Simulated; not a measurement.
Zone-centre phonons of NbN at 3 GPa: input and output

Level of theory: DFT PBE, scalar-relativistic, plane waves, PAW.

Launched with:
```bash
dft run input.yaml --threads 1 --pin off --max-ram 3072MiB --backend cpu --events-out ev --progress --plain --runs-dir out
```

Input (bare energies are in eV):
```yaml
crystal:
  lattice:
    - [2.9755538144, 0.0, 0.0]
    - [-1.4877769072, 2.5769051936, 0.0]
    - [0.0, 0.0, 5.5484396488]
  atoms:
    - { symbol: Nb, position: [0.3333333333, 0.6666666667, 0.25] }
    - { symbol: Nb, position: [0.6666666667, 0.3333333333, 0.75] }
    - { symbol: "N", position: [0.0, 0.0, 0.0] }
    - { symbol: "N", position: [0.0, 0.0, 0.5] }
basis:
  ecutwfc: 420
kpoints:
  mp_grid: { grid: [18, 18, 8] }
hamiltonian:
  xc: pbe
scf:
  occupations: { method: fermi_dirac, width: 0.15 }
output:
  eigenvalues: true
phonons:
  method: dfpt
  eigenvectors: true
```

Results section of the output:
```
--- Phonons (Γ-DFPT): 4 representative perturbations + reference, on 695 of 2592 k-points (Σ response iterations 12) ---
  k mesh reduced under 2 symmetry operations, with k and −k counted as one. Each operation leaves every solved perturbation unchanged. A smaller set is not used because it would not reduce the number of displacements ...
  ASR residual: 8.198e-4 → 0.000e0 eV/Å²; symmetrization residual: 4.049e-6 eV/Å²
  ASR residual per site (eV/Å²): 8.20e-4 8.20e-4 1.02e-4 1.02e-4
  Γ frequencies (cm⁻¹): 0.00 0.00 0.00 171.36 171.36 335.30 440.91 440.91 473.20 473.20 613.53 645.26
  non-analytic LO–TO correction: not included (Born effective charges unavailable; polar crystals: no LO–TO splitting at Γ)
```

It took 3.3 min on 1 thread of Intel(R) Xeon(R) Platinum 8488C (Sapphire Rapids), on a shared host, peak memory 2.1 GiB.

In a metal, frequencies and elastic constants depend on the k mesh and the smearing, soft modes and shear constants most.

This form isn't the usual stable structure of the compound at low pressure.